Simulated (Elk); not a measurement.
**Where the states of MnPd lie**

```cif
data_structure
_symmetry_space_group_name_H-M 'P4/mmm'
_symmetry_Int_Tables_number 123
_cell_length_a 2.8770
_cell_length_b 2.8770
_cell_length_c 3.5850
_cell_angle_alpha 90.000
_cell_angle_beta 90.000
_cell_angle_gamma 90.000
_cell_volume 29.67
loop_
_atom_site_label
_atom_site_type_symbol
_atom_site_symmetry_multiplicity
_atom_site_Wyckoff_symbol
_atom_site_fract_x
_atom_site_fract_y
_atom_site_fract_z
_atom_site_occupancy
Mn1 Mn 1 a 0.00000 0.00000 0.00000 1
Pd1 Pd 1 d 0.50000 0.50000 0.50000 1
```

The runs use the primitive cell with vectors (2.877, 0.000, 0.000), (0.000, 2.877, 0.000), (0.000, 0.000, 3.585) Å, to which the k mesh refers.

The geometry is COD entry 1522067, unchecked; take it as a test cell.

Runs of this kind can end on a higher state of the open shell or of the magnetic order, so this needn't be the ground state of the method.

Theory: DFT, PBE, all-electron APW+lo, Dirac cores, scalar-relativistic bands (Elk 11.2.3 with local patches).

Numerical set-up: a Γ-centred 11×11×9 k mesh, Fermi–Dirac smearing of 0.0816 eV, R·Kmax = 8 on the mean sphere radius, lmax = 10, spin-polarised from start moments Mn1 up, ending with a cell moment of 4.35 μB; no run of a second program bears this one out, and levels, gaps and moments can depend on Elk's basis and start.

States per eV and cell, averaged over 0.4 eV, from -5.9 to 3.9 eV, with energies (bin centres) from the Fermi level; empty bins are left out. The partial columns, the largest 4 alone, are parts inside the muffin-tin spheres by angular momentum, or the part between the spheres (interstitial), summed over atoms of an element and both spins.

```json
{"E (eV)": "-5.8", "spin-up": "0.36", "spin-down": "0.15", "Pd d": "0.09", "Mn d": "0.03", "interstitial": "0.22", "Pd p": "0.02"}
{"E (eV)": "-5.4", "spin-up": "0.87", "spin-down": "0.22", "Pd d": "0.34", "Mn d": "0.11", "interstitial": "0.38", "Pd p": "0.03"}
{"E (eV)": "-5.0", "spin-up": "1.56", "spin-down": "0.52", "Pd d": "0.87", "Mn d": "0.31", "interstitial": "0.59", "Pd p": "0.04"}
{"E (eV)": "-4.7", "spin-up": "2.00", "spin-down": "1.11", "Pd d": "1.53", "Mn d": "0.53", "interstitial": "0.74", "Pd p": "0.04"}
{"E (eV)": "-4.3", "spin-up": "1.85", "spin-down": "1.55", "Pd d": "1.90", "Mn d": "0.55", "interstitial": "0.71", "Pd p": "0.05"}
{"E (eV)": "-3.9", "spin-up": "1.74", "spin-down": "2.05", "Pd d": "2.27", "Mn d": "0.62", "interstitial": "0.69", "Pd p": "0.05"}
{"E (eV)": "-3.5", "spin-up": "2.15", "spin-down": "1.69", "Pd d": "2.25", "Mn d": "0.80", "interstitial": "0.61", "Pd p": "0.06"}
{"E (eV)": "-3.1", "spin-up": "2.24", "spin-down": "1.54", "Pd d": "2.08", "Mn d": "0.94", "interstitial": "0.56", "Pd p": "0.07"}
{"E (eV)": "-2.7", "spin-up": "1.91", "spin-down": "1.85", "Pd d": "2.07", "Mn d": "1.02", "interstitial": "0.49", "Pd p": "0.07"}
{"E (eV)": "-2.3", "spin-up": "2.41", "spin-down": "1.83", "Pd d": "2.25", "Mn d": "1.39", "interstitial": "0.44", "Pd p": "0.06"}
{"E (eV)": "-2.0", "spin-up": "2.51", "spin-down": "1.22", "Pd d": "1.69", "Mn d": "1.52", "interstitial": "0.36", "Pd p": "0.06"}
{"E (eV)": "-1.6", "spin-up": "2.50", "spin-down": "0.61", "Pd d": "1.16", "Mn d": "1.58", "interstitial": "0.25", "Pd p": "0.05"}
{"E (eV)": "-1.2", "spin-up": "2.56", "spin-down": "0.44", "Pd d": "1.14", "Mn d": "1.52", "interstitial": "0.22", "Pd p": "0.05"}
{"E (eV)": "-0.8", "spin-up": "1.72", "spin-down": "0.53", "Pd d": "0.88", "Mn d": "1.02", "interstitial": "0.22", "Pd p": "0.06"}
{"E (eV)": "-0.4", "spin-up": "0.60", "spin-down": "0.55", "Pd d": "0.31", "Mn d": "0.47", "interstitial": "0.22", "Pd p": "0.07"}
{"E (eV)": "0.0", "spin-up": "0.34", "spin-down": "0.62", "Pd d": "0.20", "Mn d": "0.42", "interstitial": "0.21", "Pd p": "0.06"}
{"E (eV)": "0.4", "spin-up": "0.26", "spin-down": "1.18", "Pd d": "0.25", "Mn d": "0.81", "interstitial": "0.25", "Pd p": "0.06"}
{"E (eV)": "0.7", "spin-up": "0.25", "spin-down": "1.86", "Pd d": "0.37", "Mn d": "1.24", "interstitial": "0.33", "Pd p": "0.07"}
{"E (eV)": "1.1", "spin-up": "0.28", "spin-down": "1.66", "Pd d": "0.34", "Mn d": "1.14", "interstitial": "0.29", "Pd p": "0.06"}
{"E (eV)": "1.5", "spin-up": "0.30", "spin-down": "1.85", "Pd d": "0.28", "Mn d": "1.44", "interstitial": "0.28", "Pd p": "0.06"}
{"E (eV)": "1.9", "spin-up": "0.30", "spin-down": "2.02", "Pd d": "0.23", "Mn d": "1.71", "interstitial": "0.25", "Pd p": "0.05"}
{"E (eV)": "2.3", "spin-up": "0.29", "spin-down": "2.01", "Pd d": "0.25", "Mn d": "1.71", "interstitial": "0.22", "Pd p": "0.05"}
{"E (eV)": "2.7", "spin-up": "0.27", "spin-down": "0.84", "Pd d": "0.14", "Mn d": "0.69", "interstitial": "0.15", "Pd p": "0.04"}
{"E (eV)": "3.1", "spin-up": "0.25", "spin-down": "0.38", "Pd d": "0.09", "Mn d": "0.29", "interstitial": "0.14", "Pd p": "0.05"}
{"E (eV)": "3.4", "spin-up": "0.24", "spin-down": "0.38", "Pd d": "0.08", "Mn d": "0.26", "interstitial": "0.15", "Pd p": "0.05"}
{"E (eV)": "3.8", "spin-up": "0.22", "spin-down": "0.44", "Pd d": "0.08", "Mn d": "0.28", "interstitial": "0.16", "Pd p": "0.06"}
```

(1) Which of the resolved shells contributes most within 0.3 eV of the Fermi level?

(2) Where is the centre of the filled Pd d states between -15 eV and the top of the filled states?

## Answers

(1) Mn d, with 47 % of all states there; Pd d follows with 20 %.

(2) -3.03 eV from the Fermi level.

Time and hardware: the Elk run behind this (2 atoms in its input) took 4 min of wall time on one thread (processor not recorded).
